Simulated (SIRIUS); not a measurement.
# KBr (Fm-3m) in SIRIUS: further runs, part 2 of 2

SIRIUS 7.12.0. The steps go on from the part before.

## 5. Equation of state, RPBE, 35.94 Å³/atom

sirius.json reads:

```json
{
  "control": {
    "processing_unit": "cpu",
    "std_evp_solver_name": "lapack",
    "gen_evp_solver_name": "lapack",
    "verbosity": 2,
    "print_forces": false,
    "ortho_rf": true,
    "use_second_variation": true,
    "rmt_max": 3.0,
    "num_bands_to_print": 23,
    "save_wf": true
  },
  "parameters": {
    "electronic_structure_method": "full_potential_lapwlo",
    "xc_functionals": ["XC_GGA_X_RPBE", "XC_GGA_C_PBE"],
    "core_relativity": "dirac",
    "valence_relativity": "iora",
    "num_fv_states": 23,
    "smearing": "fermi_dirac",
    "smearing_width": 0.0018374661,
    "pw_cutoff": 20,
    "gk_cutoff": 3.5,
    "lmax_apw": 10,
    "lmax_rho": 8,
    "lmax_pot": 8,
    "num_mag_dims": 0,
    "auto_rmt": 0,
    "ngridk": [7, 7, 7],
    "shiftk": [0, 0, 0],
    "num_dft_iter": 80,
    "energy_tol": 1e-07,
    "density_tol": 1e-05,
    "use_symmetry": true
  },
  "settings": {"tol_ne": 1e-10},
  "iterative_solver": {"type": "exact"},
  "mixer": {"type": "anderson", "beta": 0.5, "max_history": 8},
  "unit_cell": {
    "lattice_vectors": [[0.0, 6.2360962113, 6.2360962113], [6.2360962113, 0.0, 6.2360962113], [6.2360962113, 6.2360962113, 0.0]],
    "atom_types": ["Br", "K"],
    "atom_files": {"Br": "Br.json", "K": "K.json"},
    "atoms": {"Br": [[0.5, 0.5, 0.5]], "K": [[0.0, 0.0, 0.0]]}
  }
}
```

Br.json reads:

```json
{
  "name": "bromine",
  "symbol": "Br",
  "number": 35,
  "mass": 79.904,
  "rmin": 1e-06,
  "rmt": 2.4,
  "nrmt": 800,
  "rinf": 12.55,
  "core": "1s2s2p3s",
  "valence": [
    {"basis": [{"enu": -0.22, "dme": 0, "n": 0, "auto": 0}, {"enu": -0.22, "dme": 1, "n": 0, "auto": 0}]},
    {"l": 0, "n": 1, "basis": [{"enu": -0.2955, "dme": 0, "n": 0, "auto": 0}]},
    {"l": 1, "n": 2, "basis": [{"enu": -0.12, "dme": 0, "n": 0, "auto": 0}]},
    {"l": 2, "n": 3, "basis": [{"enu": -0.12, "dme": 0, "n": 0, "auto": 0}]},
    {"l": 3, "n": 4, "basis": [{"enu": -0.12, "dme": 0, "n": 0, "auto": 0}]}
  ],
  "lo": [
    {
      "l": 0,
      "basis": [{"enu": -0.2955, "dme": 0, "n": 0, "auto": 0}, {"enu": -0.2955, "dme": 1, "n": 0, "auto": 0}]
    },
    {
      "l": 0,
      "basis": [{"enu": -0.2955, "dme": 1, "n": 0, "auto": 0}, {"enu": -0.2955, "dme": 2, "n": 0, "auto": 0}]
    },
    {
      "l": 0,
      "basis": [{"enu": -0.2955, "dme": 0, "n": 0, "auto": 0}, {"enu": 1.7878, "dme": 0, "n": 0, "auto": 0}]
    },
    {"l": 1, "basis": [{"enu": -0.12, "dme": 0, "n": 0, "auto": 0}, {"enu": -0.12, "dme": 1, "n": 0, "auto": 0}]},
    {"l": 1, "basis": [{"enu": -0.12, "dme": 1, "n": 0, "auto": 0}, {"enu": -0.12, "dme": 2, "n": 0, "auto": 0}]},
    {
      "l": 1,
      "basis": [{"enu": -6.1836, "dme": 0, "n": 3, "auto": 1}, {"enu": -6.1836, "dme": 1, "n": 3, "auto": 1}]
    },
    {
      "l": 1,
      "basis": [{"enu": -0.12, "dme": 0, "n": 0, "auto": 0}, {"enu": 2.2758, "dme": 0, "n": 0, "auto": 0}]
    },
    {"l": 2, "basis": [{"enu": -0.12, "dme": 0, "n": 0, "auto": 0}, {"enu": -0.12, "dme": 1, "n": 0, "auto": 0}]},
    {
      "l": 2,
      "basis": [{"enu": -2.2902, "dme": 0, "n": 3, "auto": 1}, {"enu": -2.2902, "dme": 1, "n": 3, "auto": 1}]
    },
    {
      "l": 2,
      "basis": [{"enu": -2.2902, "dme": 1, "n": 3, "auto": 1}, {"enu": -0.12, "dme": 0, "n": 0, "auto": 0}]
    },
    {
      "l": 2,
      "basis": [{"enu": -0.12, "dme": 0, "n": 0, "auto": 0}, {"enu": 3.4911, "dme": 0, "n": 0, "auto": 0}]
    },
    {"l": 3, "basis": [{"enu": -0.12, "dme": 0, "n": 0, "auto": 0}, {"enu": -0.12, "dme": 1, "n": 0, "auto": 0}]},
    {
      "l": 3,
      "basis": [{"enu": -0.12, "dme": 0, "n": 0, "auto": 0}, {"enu": 2.9008, "dme": 0, "n": 0, "auto": 0}]
    }
  ],
  "free_atom": [... radial grid and density of the free atom, the start of the SCF ...]
}
```

K.json reads:

```json
{
  "name": "potassium",
  "symbol": "K",
  "number": 19,
  "mass": 39.0983,
  "rmin": 1e-06,
  "rmt": 2.4,
  "nrmt": 800,
  "rinf": 22.7,
  "core": "1s2s2p",
  "valence": [
    {"basis": [{"enu": -0.22, "dme": 0, "n": 0, "auto": 0}, {"enu": -0.22, "dme": 1, "n": 0, "auto": 0}]},
    {"l": 0, "n": 1, "basis": [{"enu": -0.12, "dme": 0, "n": 0, "auto": 0}]},
    {"l": 1, "n": 2, "basis": [{"enu": -0.12, "dme": 0, "n": 0, "auto": 0}]},
    {"l": 2, "n": 3, "basis": [{"enu": -0.12, "dme": 0, "n": 0, "auto": 0}]},
    {"l": 3, "n": 4, "basis": [{"enu": -0.12, "dme": 0, "n": 0, "auto": 0}]}
  ],
  "lo": [
    {"l": 0, "basis": [{"enu": -0.12, "dme": 0, "n": 0, "auto": 0}, {"enu": -0.12, "dme": 1, "n": 0, "auto": 0}]},
    {
      "l": 0,
      "basis": [{"enu": -1.3226, "dme": 0, "n": 3, "auto": 1}, {"enu": -1.3226, "dme": 1, "n": 3, "auto": 1}]
    },
    {
      "l": 0,
      "basis": [{"enu": -1.3226, "dme": 1, "n": 3, "auto": 1}, {"enu": -0.12, "dme": 0, "n": 0, "auto": 0}]
    },
    {
      "l": 0,
      "basis": [{"enu": -0.12, "dme": 0, "n": 0, "auto": 0}, {"enu": 2.6578, "dme": 0, "n": 0, "auto": 0}]
    },
    {"l": 1, "basis": [{"enu": -0.12, "dme": 0, "n": 0, "auto": 0}, {"enu": -0.12, "dme": 1, "n": 0, "auto": 0}]},
    {
      "l": 1,
      "basis": [{"enu": -0.7234, "dme": 0, "n": 3, "auto": 1}, {"enu": -0.7234, "dme": 1, "n": 3, "auto": 1}]
    },
    {
      "l": 1,
      "basis": [{"enu": -0.7234, "dme": 1, "n": 3, "auto": 1}, {"enu": -0.12, "dme": 0, "n": 0, "auto": 0}]
    },
    {
      "l": 1,
      "basis": [{"enu": -0.12, "dme": 0, "n": 0, "auto": 0}, {"enu": 3.0744, "dme": 0, "n": 0, "auto": 0}]
    },
    {"l": 2, "basis": [{"enu": -0.12, "dme": 0, "n": 0, "auto": 0}, {"enu": -0.12, "dme": 1, "n": 0, "auto": 0}]},
    {"l": 2, "basis": [{"enu": -0.12, "dme": 1, "n": 0, "auto": 0}, {"enu": -0.12, "dme": 2, "n": 0, "auto": 0}]},
    {
      "l": 2,
      "basis": [{"enu": -0.12, "dme": 0, "n": 0, "auto": 0}, {"enu": 2.5883, "dme": 0, "n": 0, "auto": 0}]
    },
    {"l": 3, "basis": [{"enu": -0.12, "dme": 0, "n": 0, "auto": 0}, {"enu": -0.12, "dme": 1, "n": 0, "auto": 0}]}
  ],
  "free_atom": [... radial grid and density of the free atom, the start of the SCF ...]
}
```

sirius_start.json reads:

```json
{
  "control": {
    "processing_unit": "cpu",
    "std_evp_solver_name": "lapack",
    "gen_evp_solver_name": "lapack",
    "verbosity": 1,
    "print_forces": false,
    "ortho_rf": true,
    "use_second_variation": true,
    "rmt_max": 3.0,
    "num_bands_to_print": 23,
    "save_wf": false
  },
  "parameters": {
    "electronic_structure_method": "full_potential_lapwlo",
    "xc_functionals": ["XC_LDA_X", "XC_LDA_C_PW"],
    "core_relativity": "dirac",
    "valence_relativity": "iora",
    "num_fv_states": 23,
    "smearing": "fermi_dirac",
    "smearing_width": 0.0055123983,
    "pw_cutoff": 20,
    "gk_cutoff": 2.8,
    "lmax_apw": 10,
    "lmax_rho": 8,
    "lmax_pot": 8,
    "num_mag_dims": 0,
    "auto_rmt": 0,
    "ngridk": [3, 3, 3],
    "shiftk": [0, 0, 0],
    "num_dft_iter": 30,
    "energy_tol": 0.01,
    "density_tol": 0.05,
    "use_symmetry": true
  },
  "settings": {"tol_ne": 1e-10},
  "iterative_solver": {"type": "exact"},
  "mixer": {"type": "anderson", "beta": 0.5, "max_history": 8},
  "unit_cell": {
    "lattice_vectors": [[0.0, 6.2360962113, 6.2360962113], [6.2360962113, 0.0, 6.2360962113], [6.2360962113, 6.2360962113, 0.0]],
    "atom_types": ["Br", "K"],
    "atom_files": {"Br": "Br.json", "K": "K.json"},
    "atoms": {"Br": [[0.5, 0.5, 0.5]], "K": [[0.0, 0.0, 0.0]]}
  }
}
```

On the command line:

```
$ OMP_NUM_THREADS=1 sirius.scf --input=sirius_start.json --output=start.json
$ OMP_NUM_THREADS=1 sirius.scf --input=sirius.json --output=output.json --task=1
```

It took 49 s on 1 thread of Arm Neoverse V2, shared host; peak memory 0.51 GiB.

The run converged. Its results:

```
Free energy                                       : -87328.6846 eV
Band gap on the k mesh                            : 4.78 eV, direct
All electrons inside the program's atomic spheres : Br 33.56; K 17.60 (radii Br 2.4, K 2.4 bohr)
```

Caveat: an odd mesh through Γ misses points on the zone boundary, where band edges often lie.

## 6. Equation of state, RPBE, 36.66 Å³/atom (volume scaled by 1.02)

Edit sirius.json of step 5 so:

```diff
@@ -39,3 +39,3 @@
   "unit_cell": {
-    "lattice_vectors": [[0.0, 6.2360962113, 6.2360962113], [6.2360962113, 0.0, 6.2360962113], [6.2360962113, 6.2360962113, 0.0]],
+    "lattice_vectors": [[0.0, 6.2773960652, 6.2773960652], [6.2773960652, 0.0, 6.2773960652], [6.2773960652, 6.2773960652, 0.0]],
     "atom_types": ["Br", "K"],
```

Br.json is that of step 5.

K.json is that of step 5.

Edit sirius_start.json of step 5 so:

```diff
@@ -39,3 +39,3 @@
   "unit_cell": {
-    "lattice_vectors": [[0.0, 6.2360962113, 6.2360962113], [6.2360962113, 0.0, 6.2360962113], [6.2360962113, 6.2360962113, 0.0]],
+    "lattice_vectors": [[0.0, 6.2773960652, 6.2773960652], [6.2773960652, 0.0, 6.2773960652], [6.2773960652, 6.2773960652, 0.0]],
     "atom_types": ["Br", "K"],
```

Potentials or basis: all-electron FP-LAPW, apw+lo standard.

On the command line:

```
$ OMP_NUM_THREADS=1 sirius.scf --input=sirius_start.json --output=start.json
$ OMP_NUM_THREADS=1 sirius.scf --input=sirius.json --output=output.json --task=1
```

Run time: 50 s. Hardware: 1 thread of Arm Neoverse V2, shared host; peak memory 0.52 GiB.

It converged, with:

```yaml
Free_energy: -87328.7018 eV
Band_gap_on_the_k_mesh: 4.72 eV, direct
All_electrons_inside_the_program's_atomic_spheres: Br 33.55; K 17.60 (radii Br 2.4, K 2.4 bohr)
```

Caveat: an odd mesh through Γ misses points on the zone boundary, where band edges often lie.

## 7. Equation of state, RPBE, 37.37 Å³/atom (volume scaled by 1.04)

Edit sirius.json of step 6 so:

```diff
@@ -39,3 +39,3 @@
   "unit_cell": {
-    "lattice_vectors": [[0.0, 6.2773960652, 6.2773960652], [6.2773960652, 0.0, 6.2773960652], [6.2773960652, 6.2773960652, 0.0]],
+    "lattice_vectors": [[0.0, 6.3181595196, 6.3181595196], [6.3181595196, 0.0, 6.3181595196], [6.3181595196, 6.3181595196, 0.0]],
     "atom_types": ["Br", "K"],
```

Br.json is that of step 6.

K.json is that of step 6.

Edit sirius_start.json of step 6 so:

```diff
@@ -39,3 +39,3 @@
   "unit_cell": {
-    "lattice_vectors": [[0.0, 6.2773960652, 6.2773960652], [6.2773960652, 0.0, 6.2773960652], [6.2773960652, 6.2773960652, 0.0]],
+    "lattice_vectors": [[0.0, 6.3181595196, 6.3181595196], [6.3181595196, 0.0, 6.3181595196], [6.3181595196, 6.3181595196, 0.0]],
     "atom_types": ["Br", "K"],
```

On the command line:

```
$ OMP_NUM_THREADS=1 sirius.scf --input=sirius_start.json --output=start.json
$ OMP_NUM_THREADS=1 sirius.scf --input=sirius.json --output=output.json --task=1
```

Run time: 51 s. Hardware: 1 thread of Arm Neoverse V2, shared host; peak memory 0.52 GiB.

The run converged. Its results:

```yaml
Free_energy: -87328.7159 eV
Band_gap_on_the_k_mesh: 4.67 eV, direct
All_electrons_inside_the_program's_atomic_spheres: Br 33.55; K 17.59 (radii Br 2.4, K 2.4 bohr)
```

Caveat: an odd mesh through Γ misses points on the zone boundary, where band edges often lie.

## 8. Equation of state, RPBE, 38.09 Å³/atom (volume scaled by 1.06)

Edit sirius.json of step 7 so:

```diff
@@ -39,3 +39,3 @@
   "unit_cell": {
-    "lattice_vectors": [[0.0, 6.3181595196, 6.3181595196], [6.3181595196, 0.0, 6.3181595196], [6.3181595196, 6.3181595196, 0.0]],
+    "lattice_vectors": [[0.0, 6.3584036589, 6.3584036589], [6.3584036589, 0.0, 6.3584036589], [6.3584036589, 6.3584036589, 0.0]],
     "atom_types": ["Br", "K"],
```

Br.json reads:

```json
{
  "name": "bromine",
  "symbol": "Br",
  "number": 35,
  "mass": 79.904,
  "rmin": 1e-06,
  "rmt": 2.4,
  "nrmt": 800,
  "rinf": 12.55,
  "core": "1s2s2p3s",
  "valence": [
    {"basis": [{"enu": -0.23, "dme": 0, "n": 0, "auto": 0}, {"enu": -0.23, "dme": 1, "n": 0, "auto": 0}]},
    {"l": 0, "n": 1, "basis": [{"enu": -0.3055, "dme": 0, "n": 0, "auto": 0}]},
    {"l": 1, "n": 2, "basis": [{"enu": -0.13, "dme": 0, "n": 0, "auto": 0}]},
    {"l": 2, "n": 3, "basis": [{"enu": -0.13, "dme": 0, "n": 0, "auto": 0}]},
    {"l": 3, "n": 4, "basis": [{"enu": -0.13, "dme": 0, "n": 0, "auto": 0}]}
  ],
  "lo": [
    {
      "l": 0,
      "basis": [{"enu": -0.3055, "dme": 0, "n": 0, "auto": 0}, {"enu": -0.3055, "dme": 1, "n": 0, "auto": 0}]
    },
    {
      "l": 0,
      "basis": [{"enu": -0.3055, "dme": 1, "n": 0, "auto": 0}, {"enu": -0.3055, "dme": 2, "n": 0, "auto": 0}]
    },
    {
      "l": 0,
      "basis": [{"enu": -0.3055, "dme": 0, "n": 0, "auto": 0}, {"enu": 1.7778, "dme": 0, "n": 0, "auto": 0}]
    },
    {"l": 1, "basis": [{"enu": -0.13, "dme": 0, "n": 0, "auto": 0}, {"enu": -0.13, "dme": 1, "n": 0, "auto": 0}]},
    {"l": 1, "basis": [{"enu": -0.13, "dme": 1, "n": 0, "auto": 0}, {"enu": -0.13, "dme": 2, "n": 0, "auto": 0}]},
    {
      "l": 1,
      "basis": [{"enu": -6.1936, "dme": 0, "n": 3, "auto": 1}, {"enu": -6.1936, "dme": 1, "n": 3, "auto": 1}]
    },
    {
      "l": 1,
      "basis": [{"enu": -0.13, "dme": 0, "n": 0, "auto": 0}, {"enu": 2.2658, "dme": 0, "n": 0, "auto": 0}]
    },
    {"l": 2, "basis": [{"enu": -0.13, "dme": 0, "n": 0, "auto": 0}, {"enu": -0.13, "dme": 1, "n": 0, "auto": 0}]},
    {
      "l": 2,
      "basis": [{"enu": -2.3002, "dme": 0, "n": 3, "auto": 1}, {"enu": -2.3002, "dme": 1, "n": 3, "auto": 1}]
    },
    {
      "l": 2,
      "basis": [{"enu": -2.3002, "dme": 1, "n": 3, "auto": 1}, {"enu": -0.13, "dme": 0, "n": 0, "auto": 0}]
    },
    {
      "l": 2,
      "basis": [{"enu": -0.13, "dme": 0, "n": 0, "auto": 0}, {"enu": 3.4811, "dme": 0, "n": 0, "auto": 0}]
    },
    {"l": 3, "basis": [{"enu": -0.13, "dme": 0, "n": 0, "auto": 0}, {"enu": -0.13, "dme": 1, "n": 0, "auto": 0}]},
    {
      "l": 3,
      "basis": [{"enu": -0.13, "dme": 0, "n": 0, "auto": 0}, {"enu": 2.8908, "dme": 0, "n": 0, "auto": 0}]
    }
  ],
  "free_atom": [... radial grid and density of the free atom, the start of the SCF ...]
}
```

K.json reads:

```json
{
  "name": "potassium",
  "symbol": "K",
  "number": 19,
  "mass": 39.0983,
  "rmin": 1e-06,
  "rmt": 2.4,
  "nrmt": 800,
  "rinf": 22.7,
  "core": "1s2s2p",
  "valence": [
    {"basis": [{"enu": -0.23, "dme": 0, "n": 0, "auto": 0}, {"enu": -0.23, "dme": 1, "n": 0, "auto": 0}]},
    {"l": 0, "n": 1, "basis": [{"enu": -0.13, "dme": 0, "n": 0, "auto": 0}]},
    {"l": 1, "n": 2, "basis": [{"enu": -0.13, "dme": 0, "n": 0, "auto": 0}]},
    {"l": 2, "n": 3, "basis": [{"enu": -0.13, "dme": 0, "n": 0, "auto": 0}]},
    {"l": 3, "n": 4, "basis": [{"enu": -0.13, "dme": 0, "n": 0, "auto": 0}]}
  ],
  "lo": [
    {"l": 0, "basis": [{"enu": -0.13, "dme": 0, "n": 0, "auto": 0}, {"enu": -0.13, "dme": 1, "n": 0, "auto": 0}]},
    {
      "l": 0,
      "basis": [{"enu": -1.3326, "dme": 0, "n": 3, "auto": 1}, {"enu": -1.3326, "dme": 1, "n": 3, "auto": 1}]
    },
    {
      "l": 0,
      "basis": [{"enu": -1.3326, "dme": 1, "n": 3, "auto": 1}, {"enu": -0.13, "dme": 0, "n": 0, "auto": 0}]
    },
    {
      "l": 0,
      "basis": [{"enu": -0.13, "dme": 0, "n": 0, "auto": 0}, {"enu": 2.6478, "dme": 0, "n": 0, "auto": 0}]
    },
    {"l": 1, "basis": [{"enu": -0.13, "dme": 0, "n": 0, "auto": 0}, {"enu": -0.13, "dme": 1, "n": 0, "auto": 0}]},
    {
      "l": 1,
      "basis": [{"enu": -0.7334, "dme": 0, "n": 3, "auto": 1}, {"enu": -0.7334, "dme": 1, "n": 3, "auto": 1}]
    },
    {
      "l": 1,
      "basis": [{"enu": -0.7334, "dme": 1, "n": 3, "auto": 1}, {"enu": -0.13, "dme": 0, "n": 0, "auto": 0}]
    },
    {
      "l": 1,
      "basis": [{"enu": -0.13, "dme": 0, "n": 0, "auto": 0}, {"enu": 3.0644, "dme": 0, "n": 0, "auto": 0}]
    },
    {"l": 2, "basis": [{"enu": -0.13, "dme": 0, "n": 0, "auto": 0}, {"enu": -0.13, "dme": 1, "n": 0, "auto": 0}]},
    {"l": 2, "basis": [{"enu": -0.13, "dme": 1, "n": 0, "auto": 0}, {"enu": -0.13, "dme": 2, "n": 0, "auto": 0}]},
    {
      "l": 2,
      "basis": [{"enu": -0.13, "dme": 0, "n": 0, "auto": 0}, {"enu": 2.5783, "dme": 0, "n": 0, "auto": 0}]
    },
    {"l": 3, "basis": [{"enu": -0.13, "dme": 0, "n": 0, "auto": 0}, {"enu": -0.13, "dme": 1, "n": 0, "auto": 0}]}
  ],
  "free_atom": [... radial grid and density of the free atom, the start of the SCF ...]
}
```

Edit sirius_start.json of step 7 so:

```diff
@@ -39,3 +39,3 @@
   "unit_cell": {
-    "lattice_vectors": [[0.0, 6.3181595196, 6.3181595196], [6.3181595196, 0.0, 6.3181595196], [6.3181595196, 6.3181595196, 0.0]],
+    "lattice_vectors": [[0.0, 6.3584036589, 6.3584036589], [6.3584036589, 0.0, 6.3584036589], [6.3584036589, 6.3584036589, 0.0]],
     "atom_types": ["Br", "K"],
```

On the command line:

```
$ OMP_NUM_THREADS=1 sirius.scf --input=sirius_start.json --output=start.json
$ OMP_NUM_THREADS=1 sirius.scf --input=sirius.json --output=output.json --task=1
```

It took 52 s on 1 thread of Arm Neoverse V2, shared host; peak memory 0.53 GiB.

The run converged. Its results:

```
Free energy                                       : -87328.7270 eV
Band gap on the k mesh                            : 4.62 eV, direct
All electrons inside the program's atomic spheres : Br 33.54; K 17.59 (radii Br 2.4, K 2.4 bohr)
```

Caveat: an odd mesh through Γ misses points on the zone boundary, where band edges often lie.

## 9. Equation of state, RPBE

Potentials or basis: all-electron FP-LAPW, apw+lo standard.

No new run: the results of the series are fitted here.

What came out:

- Equilibrium volume: 41.29 Å³/atom (rough: see the caveat)
- Bulk modulus: 11.4 GPa (rough)

Energy against volume, from the lowest point:
| volume (Å³/atom) | energy (meV/atom) |
| --- | --- |
| 33.781 | 58.35 |
| 34.500 | 43.91 |
| 35.218 | 31.60 |
| 35.937 | 21.20 |
| 36.656 | 12.62 |
| 37.374 | 5.53 |
| 38.093 | 0.00 |

Caveat: the minimum lies near or beyond the end of the volumes run.
